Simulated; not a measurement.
The system is TiTe.

```
CELL_PARAMETERS angstrom
3.84200 0.00000 0.00000
-1.92100 3.32727 0.00000
0.00000 0.00000 6.40300
ATOMIC_POSITIONS crystal
Te 0.66667 0.33333 0.75000
Te 0.33333 0.66667 0.25000
Ti 0.00000 0.00000 0.50000
Ti 0.00000 0.00000 0.00000
```

```yaml
Program: an electronic-structure code
Task: relaxation of cell and atoms
Functional: PBE
Dispersion: D3(BJ)-ATM
Potentials_or_basis: built-in PAW
Cutoff: "420 eV (not typed: the program's choice for these potentials)"
k_mesh: 8 × 8 × 4
Occupations: fermi-dirac, width 0.05 eV
Spin: no spin polarisation
```

At the start: volume 20.46 Å³/atom.

Q: Where does the relaxation end?

A: It ends after 9 steps and the volume is 20.42 Å³/atom (-0.2 %); space group P6_3/mmc (No. 194, to 0.05 Å).

Step by step:
```
step  energy change (eV)  largest force (eV/Å)  volume (Å³)
   1              0.0000                0.0000        81.85
   2             -0.1032                0.0000        86.03
   3             -0.2342                0.0000        84.50
   4             -0.2701                0.0000        80.84
   5             -0.2835                0.0000        81.81
   6             -0.2840                0.0000        81.65
   7             -0.2880                0.0000        81.65
   8             -0.2883                0.0000        81.69
   9             -0.2883                0.0000        81.69
```

Final structure:
```
Te Ti
1.0
     3.61151    0.00000    0.00000
    -1.80575    3.12766    0.00000
     0.00000    0.00000    7.23219
Te Ti
2 2
Direct
  0.66667 0.33333 0.75000
  0.33333 0.66667 0.25000
  0.00000 0.00000 0.50000
  0.00000 0.00000 0.00000
```

Caveat: the plane-wave basis is chosen anew once the cell has moved, so the energies of steps on either side of that aren't comparable; pairwise dispersion overbinds metals, which lowers pressure and volume.

The run behind this (4 atoms in its input) needed 29 s (wall time) on 2 threads of Arm Neoverse V1, with a peak memory of 0.41 GiB. Command: `dft run input.yaml --threads 2 --pin off --max-ram 5632MiB --backend cpu --events-out ev --progress --plain --runs-dir out`. The host was shared, so the time is rough. The program was a development build.
